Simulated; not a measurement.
# Zr5Ge3: further runs on the relaxed cell

The task here is to estimate one member of a computed series from the others.

Computed with an electronic-structure code (DFT PBE, scalar-relativistic, plane waves, PAW, unless a step's input says otherwise).

**Starting point**

Symmetry: P6_3/mcm, No. 193, hexagonal system. Conventional cell: a = 8.094 Å, b = 8.094 Å, c = 5.632 Å, α = 90.00°, β = 90.00°, γ = 120.00°. Zr (site symmetry m2m) is surrounded by 5 Ge at 2.76 to 3.02 Å. Around Zr (site symmetry 32) lie 2 Zr at 2.82 Å and 6 Ge at 2.87 Å. Ge (site symmetry m2m) has 9 Zr at 2.76 to 3.02 Å as nearest neighbours.

As a file:

```
Zr Ge
1.0
     8.09365    0.00000    0.00000
    -4.04683    7.00931    0.00000
     0.00000    0.00000    5.63187
Zr Ge
10 6
Direct
  0.00000 0.74633 0.75000
  0.00000 0.25367 0.25000
  0.74633 0.74633 0.25000
  0.74633 0.00000 0.75000
  0.25367 0.25367 0.75000
  0.25367 0.00000 0.25000
  0.33333 0.66667 0.50000
  0.66667 0.33333 0.00000
  0.66667 0.33333 0.50000
  0.33333 0.66667 0.00000
  0.38840 0.00000 0.75000
  0.38840 0.38840 0.25000
  0.00000 0.61160 0.25000
  0.00000 0.38840 0.75000
  0.61160 0.61160 0.75000
  0.61160 0.00000 0.25000
```

It goes back to an entry of the Materials Project, which need not be the stable form.

It is the result of an earlier relaxation at this level (volume 19.97 Å³/atom; gap on the mesh: none (metal)).

The first run:

File input.yaml:

```yaml
crystal:
  lattice:
    - [8.0936539194, 0.0, 0.0]
    - [-4.0468269597, 7.0093099036, 0.0]
    - [0.0, 0.0, 5.6318739349]
  atoms:
    - { symbol: Zr, position: [0.0, 0.7463278839, 0.75] }
    - { symbol: Zr, position: [0.0, 0.2536721161, 0.25] }
    - { symbol: Zr, position: [0.7463278839, 0.7463278839, 0.25] }
    - { symbol: Zr, position: [0.7463278839, 0.0, 0.75] }
    - { symbol: Zr, position: [0.2536721161, 0.2536721161, 0.75] }
    - { symbol: Zr, position: [0.2536721161, 0.0, 0.25] }
    - { symbol: Zr, position: [0.3333333333, 0.6666666667, 0.5] }
    - { symbol: Zr, position: [0.6666666667, 0.3333333333, 0.0] }
    - { symbol: Zr, position: [0.6666666667, 0.3333333333, 0.5] }
    - { symbol: Zr, position: [0.3333333333, 0.6666666667, 0.0] }
    - { symbol: Ge, position: [0.3884033338, 0.0, 0.75] }
    - { symbol: Ge, position: [0.3884033338, 0.3884033338, 0.25] }
    - { symbol: Ge, position: [0.0, 0.6115966662, 0.25] }
    - { symbol: Ge, position: [0.0, 0.3884033338, 0.75] }
    - { symbol: Ge, position: [0.6115966662, 0.6115966662, 0.75] }
    - { symbol: Ge, position: [0.6115966662, 0.0, 0.25] }
basis:
  ecutwfc: 420
kpoints:
  mp_grid: { grid: [6, 6, 6] }
hamiltonian:
  xc: pbesol
scf:
  occupations: { method: gaussian, width: 0.1 }
output:
  forces: true
  stress: true
  eigenvalues: true
relax:
  adjacent_minimum: "off"
  f_tol: 0.005
  max_steps: 50
  cell: { stress_tol: 0.05 }
```

Started as:

```console
dft run input.yaml --threads 4 --pin off --max-ram 10240MiB --backend cpu --events-out ev --progress --plain --runs-dir out
```

Among the steps run: Relaxing with PBEsol; Relaxing with PBE+D3(BJ); Relaxing with LDA; The cell under r2SCAN.

One table of the session follows, with a row left open; its other results are not shown here.

It belongs to the step «One structure, several functionals». 

```
functional  a (Å)  b (Å)  c (Å)  volume (Å³/atom)
       PBE  8.094  8.094  5.632             19.97
    PBEsol      ?      ?      ?                 ?
PBE+D3(BJ)  8.010  8.010  5.555             19.29
       LDA  7.951  7.951  5.511             18.86
    r2SCAN  8.078  8.078  5.621             19.85
```

**Question.** Estimate the row for PBEsol.

As computed: a (Å): 8.009; b (Å): 8.009; c (Å): 5.558; volume (Å³/atom): 19.30. In the column «a (Å)» it lies between LDA (7.951) and PBE+D3(BJ) (8.010).

Wall times with 16 atoms in the input, where recorded: LDA cell relaxation, 3.2 min; PBE cell relaxation, 3.3 min; PBEsol cell relaxation, 3.3 min; PBE+D3(BJ) cell relaxation, 3.4 min; r2SCAN cell relaxation, 5.5 min. They ran on 4 threads of Intel Xeon at 2.5 GHz (Skylake/Cascade Lake). Each time covers all that its run computed. The hosts were shared, and the program was a development build.
